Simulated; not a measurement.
TaF3:

```
Ta F
1.0
     3.90120    0.00000    0.00000
     0.00000    3.90120    0.00000
     0.00000    0.00000    3.90120
Ta F
1 3
Direct
  0.00000 0.00000 0.00000
  0.00000 0.00000 0.50000
  0.00000 0.50000 0.00000
  0.50000 0.00000 0.00000
```

```yaml
Program: an electronic-structure code
Task: single point
Functional: PBE
Potentials_or_basis: built-in PAW
Cutoff: "420 eV (not typed: the program's choice for these potentials)"
k_mesh: 7 × 7 × 7
Occupations: fermi-dirac, width 0.05 eV
Spin: no spin polarisation
```

On this cell: pressure 25.7 GPa; largest force zero by symmetry; band gap on the k mesh none (metal or under the smearing width).

The same run follows on a disturbed copy (atoms moved at random, drawn with an rms of 0.05 Å):

```
CELL_PARAMETERS angstrom
3.90120 0.00000 0.00000
0.00000 3.90120 0.00000
0.00000 0.00000 3.90120
ATOMIC_POSITIONS crystal
Ta 0.98840 0.99287 0.99852
F 0.99815 0.98916 0.50636
F 0.99607 0.50675 0.00910
F 0.49141 0.98483 0.00771
```

**Question.** What changes?

**Answer.** The energy (extrapolated to zero smearing) moves by +20.3 meV/atom; pressure 26.2 GPa; largest force 2.273 eV/Å; band gap on the k mesh none (metal or under the smearing width).

Forces on the atoms (eV/Å):
```
Ta   0.589  1.788  1.274
F   -0.108  0.066 -1.065
F   -0.087 -1.963 -0.109
F   -0.394  0.109 -0.100
```

Stress tensor (GPa, compression positive):
```
25.79 -0.06 -0.20
-0.06 26.83 -0.14
-0.20 -0.14 26.09
```

Caveats: so large a pressure means that the cell lies far from this level's equilibrium, or that cutoff or potentials fall short (some runs).

Run times: of two timed runs behind this (PBE single point; inputs of 4 atoms), the shorter took 1 s of wall time and the longer 12 s, on 2 threads of Arm Neoverse V1. Launch command: `dft run input.yaml --threads 2 --pin off --max-ram 5120MiB --backend cpu --events-out ev --progress --plain --runs-dir out`. The hosts were shared, so the times are rough. The program was a development build.
